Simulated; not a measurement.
# SiC: a single point and what it writes

One self-consistent run on SiC (a crystal from a database, its volume scaled a little), nothing relaxed, to see whether it is a metal or has a gap, how the charge is shared and how far the cell is from equilibrium.

Method: DFT, r2SCAN, no spin polarisation, plane waves, PAW.

**What was measured.**

From “Insight into the structural, elastic and electronic properties of a new orthorhombic 6O-SiC polytype”, 2020, pmc:7200658, for a bulk crystal of SiC: band gap 2.4 eV (indirect).

How close the calculation comes is told below.

## 1. Geometry

Symmetry: F-43m, No. 216, cubic system. Conventional cell: a = 4.359 Å, b = 4.359 Å, c = 4.359 Å, α = 90.00°, β = 90.00°, γ = 90.00°. Around Si (site symmetry -43m) lie 4 C at 1.89 Å. Around C (site symmetry -43m) lie 4 Si at 1.89 Å.

Coordinates:

```xyz
2
Lattice="0.0000 2.1796 2.1796 2.1796 0.0000 2.1796 2.1796 2.1796 0.0000" Properties=species:S:1:pos:R:3 pbc="T T T"
Si    0.0000    0.0000    0.0000
C     1.0898    1.0898    1.0898
```

Its first density is an earlier solution for the same cell, read from a checkpoint.

## 2. Self-consistent run

Input file input.yaml:

```yaml
crystal:
  lattice:
    - [0.0, 2.179551, 2.179551]
    - [2.179551, 0.0, 2.179551]
    - [2.179551, 2.179551, 0.0]
  atoms:
    - { symbol: Si, position: [0.0, 0.0, 0.0] }
    - { symbol: C, position: [0.25, 0.25, 0.25] }
  symmetry: { tolerance: 0.0003 }
kpoints:
  mp_grid: { grid: [10, 10, 10], shift: [0, 0, 0] }
  band_path:
    path:
      - [0.0, 0.0, 0.0]
      - [-0.5, -0.5, 0.0]
      - [-0.375, -0.375, 0.25]
      - [-0.375, 0.0, 0.375]
      - [0.0, 0.0, 0.0]
      - [0.0, 0.0, 0.5]
      - [-0.5, -0.25, 0.25]
      - [-0.5, -0.5, 0.0]
    npoints: 8
magnetization:
  spin_polarized: false
scf:
  occupations: { method: fermi_dirac, width: 0.0822 }
  lower_state_search: "off"
  max_iter: 200
hamiltonian:
  pseudopotentials: { kind: paw }
  xc: r2scan
basis:
  ecutwfc: 500
  fft_grid_basis: typed
output:
  forces: true
  stress: true
  eigenvalues: true
  bader: true
  populations: true
  elf: true
  write_potential: true
  volumetric_format: npy
  dos:
    e_range: [-12, 8]
    de: 0.05
    projected: { site_lists: { C: [C], Si: [Si] } }
checkpoint:
  read: saved_state
```

Standard output:

```text
Warning: RAYON_NUM_THREADS=1 ignored (pool sized by the plan → 1); use --threads N
Engine: dft, x86_64-unknown-linux-gnu
Pseudopotentials: kind: paw
Pseudopotential: Si, paw, valence charge 4, recommended cutoff 500 eV (meta_gga), Si.paw
Pseudopotential: C, paw, valence charge 4, recommended cutoff 500 eV (meta_gga), C.paw
Functional definition: r2SCAN
  parameter k0 = 0.174
  parameter k1 = 0.065
  parameter a1 = 4.9479
  exchange = r2scan_x(k0 = k0, k1 = k1, a1 = a1)
  correlation = r2scan_c
Crystal: 2 atoms, lattice volume = 20.708 Å³
Basis set: ecut = 500 eV, 531 PW (Γ), exchange–correlation on 96×96×96 points (64 copies of the dense FFT grid, shifted against one another)
Bands: 8, of which v1, the nominal top of the filled ones, is band 4 counted from 1 (3 counted from 0)
Symmetry: 24 space group operations
Space group: F-43m (ITA 216), of the structure as read, at distance tolerance 8.2e-4 Å
k-points: 47 of 1000 (time reversal used)
Non-local potential: Si, projectors of the file, l = 0: 2, l = 1: 2, l = 2: 2
Non-local potential: C, projectors of the file, l = 0: 2, l = 1: 2, l = 2: 1
PAW form: soft (Blöchl's): semilocal exchange-correlation on the pseudo side does not see the compensation charge
PAW frozen core: Si, regenerated for the run's functional (the file was generated under x = pbe(κ = 0.804, μ = 0.2195149727645171), c = pbe(β = 0.06672455060314922))
PAW frozen core: C, regenerated for the run's functional (the file was generated under x = pbe(κ = 0.804, μ = 0.2195149727645171), c = pbe(β = 0.06672455060314922))
PAW one-centre angular grid: Si, 302 points (default); XC on 160 Gauss nodes
PAW one-centre angular grid: C, 302 points (default); XC on 239 of its mesh's 2573 points in the sphere
Initial density: read from a saved state, or passed on in memory by an earlier SCF of this step, an earlier step, the calling program or the single point that the run made first
Initial wavefunctions: pseudopotential atomic-orbital guess
Functional: x = r2scan, c = r2scan; τ floored in thin density (d = 2e-4 eV/Å³)
iter 1 solved again at ethr=1.82e-7 eV; its pass at ethr=3.10e-3 eV (dr2=1.46e-5 eV) is discarded
SCF iter   1: F=-891.333653 eV  HF=-891.331179 eV  |F-HF|=2.47e-3  |Δ(HF+E_count)|=         —  Δρ=4.47e-4  dr2=6.61e-6  dr2_τ=9.52e-3  ethr=1.82e-7  ⟨swp⟩=2.9  Hψ=4171  notcnv=0
preconditioner: auto → none  [insulator: Δε(μ)=1.694 eV  Ē_g=14.981 eV  σ=0.082 eV  W_gap=1.00  n_scr=0 (ndim 8)  ℏωp=23.1 eV  f_vac=0.000  D(μ)=0.00/eV (n_scr^D=0)  ε∞_Penn≈3.4]
SCF iter   2: F=-891.333858 eV  HF=-891.333836 eV  |F-HF|=2.14e-5  |Δ(HF+E_count)|=   2.66e-3  Δρ=2.46e-4  dr2=1.72e-6  dr2_τ=2.78e-6  ethr=8.26e-8  ⟨swp⟩=3.3  Hψ=931  notcnv=0
SCF iter   3: F=-891.333859 eV  HF=-891.333856 eV  |F-HF|=2.98e-6  |Δ(HF+E_count)|=   1.93e-5  Δρ=9.60e-5  dr2=2.07e-7  dr2_τ=3.89e-7  ethr=2.15e-8  ⟨swp⟩=2.0  Hψ=564  notcnv=0
SCF iter   4: F=-891.333859 eV  HF=-891.333858 eV  |F-HF|=6.52e-7  |Δ(HF+E_count)|=   2.38e-6  Δρ=4.57e-5  dr2=7.24e-8  dr2_τ=9.68e-8  ethr=1.25e-9  ⟨swp⟩=9.0  Hψ=2616  notcnv=0
SCF 1 converged in 4 iterations: F = -891.333859 eV  dr2 = 7.24e-8
NSCF: frozen V_eff on 57 k-points
SCF converged after 4 iterations
Free energy (F): -891.333859 eV
Harris-Foulkes:  -891.333858 eV  (|F-HF|=6.52e-7)
Internal energy: -891.333858 eV  (E = F + TS)
E sigma→0 (E₀):  -891.333858 eV
Entropy (-TS):   -0.000001 eV (-0.000 meV/atom)
Fermi energy:    10.260545 eV
--- Per-component energies (eV) ---
  E_band       = 25.408706
  E_kinetic    = 135.929505
  E_local      = -103.665694  (includes V_loc(G=0)·N_el)
  E_nonlocal   = 50.345569
  E_hartree    = 32.475635
  E_xc         = -101.321649
  E_vxc        = -118.587389  (∫ρ·V_xc dr)
  E_paw        = -620.284239  (= ΣΔE_a)
  E_vpaw       = -9.133273  (= ΣTr[D̂ρ^β])
  E_aug_tail   = 0.000008  (compensation charges beyond the density's cutoff)
  E_vtau       = 5.567027  (kinetic-family band-sum trace: ∫τ·v_τ [+ j·A + Jᵃ·Aᵃ] dr)
  E_ewald      = -284.711785
  E_core_change = -0.101207  (= ΣΔE_core)
  E_smearing   = -0.000001  (= −TS)
  E_closure    = -0.000000  (closes the sum)
  Σ components = -891.333859   (vs F -891.333859, Δ=0.00e0)
--- Forces (eV/Å), atoms counted from 1 ---
  atom   1  Si     0.00000000    -0.00000000    -0.00000000
  atom   2  C     -0.00000000    -0.00000000    -0.00000000
  max |Σ_I F_I| component: 1.85e-16 eV/Å
--- Stress (GPa, compression-positive) ---
       -0.429418      -0.000000      -0.000000
       -0.000000      -0.429418       0.000000
       -0.000000       0.000000      -0.429418
  P = ⅓ Tr σ = -0.4294 GPa (-4.294 kbar)
--- Band table (eV; the first three rows and the last of 47) ---
  k-point 0: bands = ["-6.8225", "9.3519", "9.3519", "9.3519", "16.1440", "17.1966", "17.1966", "17.1966"]
  k-point 1: bands = ["-6.6202", "8.3023", "9.2123", "9.2123", "16.4084", "17.4542", "17.4542", "17.5301"]
  k-point 2: bands = ["-6.0232", "6.0934", "8.8910", "8.8910", "16.1077", "17.8313", "17.8313", "18.8677"]
  k-point 46: bands = ["-1.5427", "1.9942", "4.3806", "4.6579", "14.5117", "18.0462", "20.0907", "21.3666"]
--- Löwdin populations: 2 sites ---
  site symbol       q [e]
     0     Si      2.8991
     1      C      5.0192
  spilling = 0.010214 (of n_electrons = 8.000000)
--- Bader charges: 2 sites ---
  site symbol  charge [e]  shift [e]
     0     Si      2.8722     0.0173
     1      C     -2.8722     0.0173
  estimated error of the sums over rays = 5.0e-4 e
```

It took 16 s on 1 thread of an x86-64 CPU, shared host; peak memory 0.37 GiB.

## 3. Forces and stress

All forces vanish by the symmetry of the sites.

Diagonalising the stress gives -0.43, -0.43, -0.43 GPa, so P = -0.43 GPa (positive in compression).

## 4. Band structure

Levels near the valence-band top on the mesh at the path's corners (eV):

```
point  band 2  band 3  band 4  band 5  band 6  band 7
    Γ    0.00    0.00    0.00    6.79    7.84    7.84
    X   -8.05   -3.33   -3.33    1.71    4.82   15.09
    U   -7.50   -5.72   -2.71    3.53    8.40   12.68
    K   -7.50   -5.72   -2.71    3.53    8.40   12.68
    Γ    0.00    0.00    0.00    6.79    7.84    7.84
    L   -8.82   -1.10   -1.10    5.97    7.74    7.74
    W   -7.24   -5.17   -4.81    5.72   10.10   10.21
    X   -8.05   -3.33   -3.33    1.71    4.82   15.09
```

The same bands between the corners:

```
distance (1/Å)  band 4  band 5
          0.00    0.00    6.79
          0.36   -0.73    6.72
          0.72   -2.02    4.53
          1.08   -2.99    2.48
          1.44   -3.33    1.71
          1.57   -3.29    1.96
          1.70   -3.17    2.47
          1.82   -2.98    3.01
          1.95   -2.71    3.53
          2.17   -3.13    4.54
          2.39   -3.69    5.64
          2.61   -3.13    4.54
          2.83   -2.71    3.53
          3.22   -1.63    5.35
          3.60   -0.56    7.36
          3.98   -0.07    7.44
          4.36    0.00    6.79
          4.67   -0.21    7.03
          4.99   -0.63    6.54
          5.30   -0.98    6.12
          5.61   -1.10    5.97
          5.87   -1.41    6.28
          6.12   -2.34    5.77
          6.38   -3.69    5.64
          6.63   -4.81    5.72
          6.81   -4.63    4.90
          6.99   -4.17    3.46
          7.17   -3.60    2.22
          7.35   -3.33    1.71
```

## 5. States by energy

Counts of states in windows (eV from the Fermi level; tetrahedra), total and projected:

```
from    to  total   C s   C p  Si s  Si p
-5.0  -4.5   0.40  0.02  0.24  0.02  0.12
-4.5  -4.0   0.53  0.01  0.33  0.02  0.16
-4.0  -3.5   0.54  0.01  0.35  0.02  0.15
-3.5  -3.0   0.53  0.01  0.36  0.01  0.14
-3.0  -2.5   0.53  0.01  0.38  0.01  0.13
-2.5  -2.0   0.50  0.00  0.38  0.01  0.10
-2.0  -1.5   0.31  0.00  0.25  0.00  0.05
-1.5  -1.0   0.16  0.00  0.14  0.00  0.02
-1.0  -0.5   0.00  0.00  0.00  0.00  0.00
-0.5   0.0   0.00  0.00  0.00  0.00  0.00
 0.0   0.5   0.00  0.00  0.00  0.00  0.00
 0.5   1.0   0.00  0.00  0.00  0.00  0.00
 1.0   1.5   0.02  0.01  0.00  0.00  0.01
 1.5   2.0   0.05  0.01  0.00  0.00  0.02
 2.0   2.5   0.08  0.02  0.01  0.00  0.04
 2.5   3.0   0.11  0.02  0.01  0.00  0.05
 3.0   3.5   0.15  0.02  0.02  0.01  0.07
```

On the mesh the valence top lies at -0.91 eV and the conduction bottom at 0.81 eV on this scale.

## 6. Charges

Gathered by element (positive charge: electrons given up): Löwdin charges also hold the electrons that the projection spills.

```
element  atoms  Bader charge (e)  Bader volume (Å³)  Löwdin charge (e)
     Si      1             +2.87                4.3              +1.10
      C      1             -2.87               16.4              -1.02
```

## 7. Maps of the fields

Maps in the plane spanned by b and c at height 0.000 along a (axes of the input's cell), one cell: b runs left to right (9 points from zero), c bottom to top (9 points), 60° apart. Near the nuclei they are pseudo-fields.

Valence density. Ten steps from '0' (0.04 e/Å³) to '9' (1.01 e/Å³), finer at the low end (step k begins (100^(k/10) - 1)/99 of the way up):
```
556766676
787754457
888864346
789876446
789987656
889998877
789999876
588888885
057877875
```

ELF. Values, 9 rows by 9 columns:
```
0.17 0.17 0.16 0.39 0.42 0.37 0.42 0.39 0.16
0.56 0.63 0.56 0.39 0.22 0.12 0.12 0.22 0.39
0.76 0.88 0.88 0.76 0.42 0.12 0.05 0.12 0.42
0.67 0.82 0.86 0.82 0.67 0.37 0.12 0.12 0.37
0.67 0.75 0.76 0.76 0.75 0.67 0.42 0.22 0.42
0.76 0.82 0.76 0.66 0.76 0.82 0.76 0.39 0.39
0.56 0.88 0.86 0.76 0.76 0.86 0.88 0.56 0.16
0.17 0.63 0.88 0.82 0.75 0.82 0.88 0.63 0.17
0.63 0.17 0.56 0.76 0.67 0.67 0.76 0.56 0.17
```

Atoms within 0.2 Å of the plane, in fractions of b and c: Si at (0.00, 0.00).

At the density minimum on some short contacts:

```
contact  length (Å)  minimum at (fraction)  density (e/Å³)  ELF
 Si1–C2       1.887             none clear               –    –
```

```
fraction  Si1–C2
     0.2   0.218
     0.3   0.468
     0.4    0.71
     0.5   0.899
     0.6    1.14
     0.7     1.5
     0.8    1.79
```

(Smooth valence density in e/Å³ at fractions of each contact.)

## 8. Summary of results

| quantity | value |
| --- | --- |
| largest force | 0.000 eV/Å |
| pressure | -0.4 GPa |
| formation energy (elements from separate runs) | -0.30 eV/atom |
| gap (mesh and path) | 1.71 eV, indirect |
| least direct gap | 5.04 eV |
| Bader charges | Si +2.87, C -2.87 e |

What this shows: It is gapped: 1.71 eV, with the least direct gap at 5.04 eV; within 0.7 eV of the edges the states project mainly on C p (85 %) below and Si p (52 %) and C s (27 %) above. Gaps from semilocal functionals tend to lie below the measured ones. The cell is close to its equilibrium volume (-0.4 GPa). By Bader's partition Si gives up most (+2.87 e) and C takes most (-2.87 e). Set against separate runs on the elements (Si diamond, C graphite), it forms at -0.30 eV per atom, a bound cell by that test.

Against the measured gap of SiC, 2.4 eV (indirect; quoted in “Insight into the structural, elastic and electronic properties of a new orthorhombic 6O-SiC polytype”, 2020, pmc:7200658), the calculated 1.71 eV is off by -28.6 %. The calculation is for zero temperature, without spin-orbit coupling, at a pressure of -0.4 GPa, and reads a Kohn-Sham gap on the points sampled.
